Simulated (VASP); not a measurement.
Runs of VASP 6.6.1 on CdAu. It takes space group Pm-3m (No. 221, cubic). The conventional cell has a = 3.320 Å, b = 3.320 Å, c = 3.320 Å, α = 90.00°, β = 90.00°, γ = 90.00°. Au (site symmetry m-3m) is surrounded by 8 Cd at 2.88 Å. Cd (site symmetry m-3m) is surrounded by 8 Au at 2.88 Å. 

```csv
task,level,potentials or basis,spin,U,cell,k mesh,cutoff (eV),smearing,grid for exact exchange (PRECFOCK),exchange at q = 0,optimiser,LDAUTYPE,hund's J,mesh quality,gap on the mesh (eV),pressure (GPa)
single point,TPSSh,"VASP PAW PBE potentials, release 64 (Au, Cd)",off,-,as given,4 × 4 × 4,520,fermi-dirac 0.1 eV,Fast,default,-,-,-,coarse,none,2.5
single point,PBE0+TS-HI,"VASP PAW PBE potentials, release 54 (Au, Cd)",off,-,as given,4 × 4 × 4,520,gaussian 0.1 eV,Normal,truncated,-,-,-,coarse,none,-1.3
electrostatic potential,PBEsol+rVV10,"VASP PAW PBE potentials, release 64 (Au, Cd)","SOC, no magnetisation",-,volume scaled by 0.92,6 × 6 × 6,520,tetrahedron,-,-,-,-,-,not flagged,-,(b)
relaxation of cell and atoms,vdW-DF-cx,"VASP PAW PBE potentials, release 64 (Au, Cd)","SOC, no magnetisation",-,relaxed,6 × 6 × 6,600,methfessel-paxton 0.2 eV,-,-,LBFGS,-,-,not flagged,-,0.0
single point,PBE,"VASP PAW PBE potentials, release 64 (Au_GW, Cd_GW)",off,-,as given,8 × 8 × 8,550,gaussian 0.02 eV,-,-,-,-,-,not flagged,none,(a)
single point,HF+D3(BJ),"VASP PAW PBE potentials, release 64 (Au, Cd)","SOC, no magnetisation",-,volume scaled by 1.15,4 × 4 × 4,500,fermi-dirac 0.02 eV,Fast,truncated,-,-,-,coarse,-,-19.9
relaxation of the atoms,rev-vdW-DF2+U,"VASP PAW PBE potentials, release 54 (Au, Cd)","SOC, no magnetisation","Au d U = 6.2 eV, J = 1.0 eV","atoms relaxed from: atoms moved at random, drawn with an rms of 0.15 Å",6 × 6 × 6,500,methfessel-paxton 0.1 eV,-,-,vasp,1,1,not flagged,-,2.3
```

Estimate the missing entries.

(a) 6.4; (b) 11.0.

Caveats: some runs use coarse meshes; the PAW data sets were made with another functional, which shifts forces and pressure a little (some runs); pairwise dispersion overbinds metals, which lowers pressure and volume (some runs); the U is typed as a test and isn't derived for this compound (some runs).

A k mesh can miss the band edges, and rows without SOC leave out spin-orbit coupling on Au, Cd.

A gap of «none» marks a metal or a gap under the smearing width.

Timing: 7 timed runs behind this (inputs of 2 atoms) needed 21 s to 33 min of wall time each (median 5.3 min), on one MPI rank of Intel Xeon Platinum 8488C (Sapphire Rapids). Of these: PBE single point, 21 s; TPSSh single point, 4.4 min; vdW-DF-cx cell relaxation with spin-orbit coupling, 5.3 min; rev-vdW-DF2+U relaxation with spin-orbit coupling, 13 min; HF+D3(BJ) single point with spin-orbit coupling, 33 min. Launch command of the longest: `mpirun -np 1 vasp_ncl > vasp.out`. Each time covers all that its run computed. The hosts were shared with other jobs.
